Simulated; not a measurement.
# AlGaN2: symmetry broken, then relaxed

The task, for AlGaN2: break the symmetry and see whether a relaxation comes back.

Computed with an electronic-structure code (DFT LDA, scalar-relativistic, plane waves, PAW, unless a step's input says otherwise).

2 further runs of the same task are left out: 2 set aside as unsound or not needed.

### 1 Starting point

The structure is trigonal, space group P3m1 (No. 156). Conventional cell: a = 3.119 Å, b = 3.119 Å, c = 5.052 Å, α = 90.00°, β = 90.00°, γ = 120.00°. Al (site symmetry 3m) has 4 N at 1.88 to 1.89 Å as nearest neighbours. Ga (site symmetry 3m) has 4 N at 1.92 to 1.94 Å as nearest neighbours. N (site symmetry 3m) is surrounded by 3 Al at 1.89 Å and 1 Ga at 1.94 Å. N (site symmetry 3m) has 1 Al at 1.88 Å and 3 Ga at 1.92 Å as nearest neighbours.

As a file:

```xyz
8
Lattice="-3.1194 0.0000 0.0000 0.0000 0.0000 -5.0521 0.0000 -5.4030 0.0000" Properties=species:S:1:pos:R:3 pbc="T T T"
Al    0.0000    0.0000   -0.0024
Al   -1.5597   -2.7015   -0.0024
Ga   -3.1194   -1.8010   -2.5402
Ga   -1.5597   -4.5025   -2.5402
N    -3.1194   -1.8010   -4.4820
N    -1.5597   -4.5025   -4.4820
N     0.0000    0.0000   -1.8852
N    -1.5597   -2.7015   -1.8852
```

It goes back to an entry of the Materials Project, which need not be the stable form.

It is built from the cell relaxed beforehand with the same method (10.64 Å³/atom).

### 2 The reference cell

The cell is repeated 2 times, 8 atoms in all. Reference values: F = -9943.8435 eV; pressure -0.01 GPa; largest force 0.001 eV/Å; gap on the mesh 3.09 eV. It was computed beforehand with the settings of the runs below.

### 3 The disturbance

A zone-boundary wave of random shape, sigma 0.02 Å. Displacements in the unstrained cell, with the mean shift removed:

| atom | ux (Å) | uy (Å) | uz (Å) |
| --- | --- | --- | --- |
| Al1 | 0.013 | 0.021 | -0.011 |
| Al2 | -0.013 | -0.021 | 0.011 |
| Ga3 | 0.007 | -0.005 | 0.006 |
| Ga4 | -0.007 | 0.005 | -0.006 |
| N5 | -0.006 | 0.023 | 0.007 |
| N6 | 0.006 | -0.023 | -0.007 |
| N7 | 0.003 | 0.001 | -0.031 |
| N8 | -0.003 | -0.001 | 0.031 |

### 4 The disturbed cell, one point

File input.yaml:

```yaml
crystal:
  lattice:
    - [-3.1194020531, 0.0, 0.0]
    - [0.0, 0.0, -5.0520926778]
    - [0.0, -5.4029628452, 0.0]
  atoms:
    - { symbol: Al, position: [-0.0041289772, 0.0027164563, -0.0039554329] }
    - { symbol: Al, position: [0.5041289772, -0.0017468191, 0.5039554329] }
    - { symbol: Ga, position: [0.9977276304, 0.5016977443, 0.3342979407] }
    - { symbol: Ga, position: [0.5022723696, 0.5038948675, 0.8323687259] }
    - { symbol: "N", position: [1.0019564578, 0.8857682434, 0.3290641595] }
    - { symbol: "N", position: [0.4980435422, 0.8885457604, 0.8376025071] }
    - { symbol: "N", position: [-0.0008610336, 0.3793301221, -0.0002218408] }
    - { symbol: "N", position: [0.5008610336, 0.3669936051, 0.5002218408] }
basis:
  ecutwfc: 420
kpoints:
  mp_grid: { grid: [8, 4, 4] }
hamiltonian:
  xc: lda
scf:
  occupations: { method: gaussian, width: 0.05 }
output:
  forces: true
  stress: true
  eigenvalues: true
```

Command:

```sh
> dft run input.yaml --threads 1 --pin off --max-ram 2560MiB --backend cpu --events-out ev --progress --plain --runs-dir out
```

Further runs follow: relaxing from there.

What does the calculation give? Wanted: end of the relaxation, from the reference; final space group; volume change.

As calculated:

```
                                 quantity                                    value
                  cost of the disturbance                             5.2 meV/atom
end of the relaxation, from the reference                            +0.0 meV/atom
                        final space group  P3m1 (tolerance 0.05 Å; reference P3m1)
                            volume change                                  -0.01 %
```

In words: The relaxation returns to the undisturbed structure, within 1.5 meV/atom: a sign of a true local minimum against this disturbance.

Wall times, where recorded: LDA single point (2 runs, 8 atoms), 25 to 33 s each; LDA cell relaxation (2 runs, 4 to 8 atoms), 27 s to 2.3 min each. They ran on one thread of Intel Xeon 6975P-C (Granite Rapids) or Intel Xeon at 2.5 GHz (Skylake/Cascade Lake). The times give a sense of scale, and aren't a controlled comparison. The hosts were shared with other jobs. The program was a development build.
